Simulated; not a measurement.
**Relaxation of SiS2**

Computed with DFT PBEsol, scalar-relativistic, plane waves, PAW. Settings: 420 eV cutoff, 6×6×6 k-mesh, Gaussian smearing of 0.02 eV, no spin polarisation.

What was changed: relaxed at -2 GPa.

Command:

```bash
dft run input.yaml --threads 1 --pin off --max-ram 2560MiB --backend cpu --events-out ev --progress --plain --runs-dir out
```

Input:

```yaml
crystal:
  lattice:
    - [-2.7677556355, 2.7677556355, 4.3319455202]
    - [2.7677556355, -2.7677556355, 4.3319455202]
    - [2.7677556355, 2.7677556355, -4.3319455202]
  atoms:
    - { symbol: Si, position: [0.0, 0.0, 0.0] }
    - { symbol: Si, position: [0.75, 0.25, 0.5] }
    - { symbol: S, position: [0.375, 0.3502909783, 0.4752909783] }
    - { symbol: S, position: [0.6497090217, 0.125, 0.0247090217] }
    - { symbol: S, position: [0.875, 0.8997090217, 0.5247090217] }
    - { symbol: S, position: [0.1002909783, 0.625, 0.9752909783] }
basis:
  ecutwfc: 420
kpoints:
  mp_grid: { grid: [6, 6, 6] }
hamiltonian:
  xc: pbesol
scf:
  occupations: { method: gaussian, width: 0.02 }
output:
  forces: true
  stress: true
  eigenvalues: true
relax:
  adjacent_minimum: "off"
  f_tol: 0.008
  max_steps: 50
  cell: { stress_tol: 0.08, p_target: -2.0 }
```

F is the free energy. Steps run on the plane waves of an earlier cell, but the last one, and at times one on the way, on a freshly chosen basis, so a repeated geometry can differ a little in energy. The relaxation lowers the enthalpy F + PV at the target pressure, so F itself can rise.

Steps:

```
step F − F(1) (eV) largest force component (eV/Å) V (Å³/atom) P (GPa)
   1         0.0000                           0.207       22.123    -1.49
   2         0.0612                           0.001       23.591    -1.93
   3         0.0702                           0.006       23.760    -1.97
   4         0.0805                           0.003       23.930    -2.01
   5         0.0790                           0.003       23.930    -1.99
```

Relaxed structure:

```
CELL_PARAMETERS angstrom
-2.88206 2.88206 4.32150
2.88206 -2.88206 4.32150
2.88206 2.88206 -4.32150
ATOMIC_POSITIONS crystal
Si 0.00000 0.00000 0.00000
Si 0.75000 0.25000 0.50000
S 0.37500 0.32995 0.45495
S 0.67005 0.12500 0.04505
S 0.87500 0.92005 0.54505
S 0.07995 0.62500 0.95495
```

The structure is tetragonal, space group I-42d (No. 122). Conventional cell: a = 5.764 Å, b = 5.764 Å, c = 8.643 Å, α = 90.00°, β = 90.00°, γ = 90.00°. Around Si (site symmetry -4) lie 4 S at 2.15 Å. S (site symmetry 2) is surrounded by 2 Si at 2.15 Å.

The run converged. The run took 47 s on 1 thread of Arm Neoverse V1 (shared host), peak memory 0.38 GiB.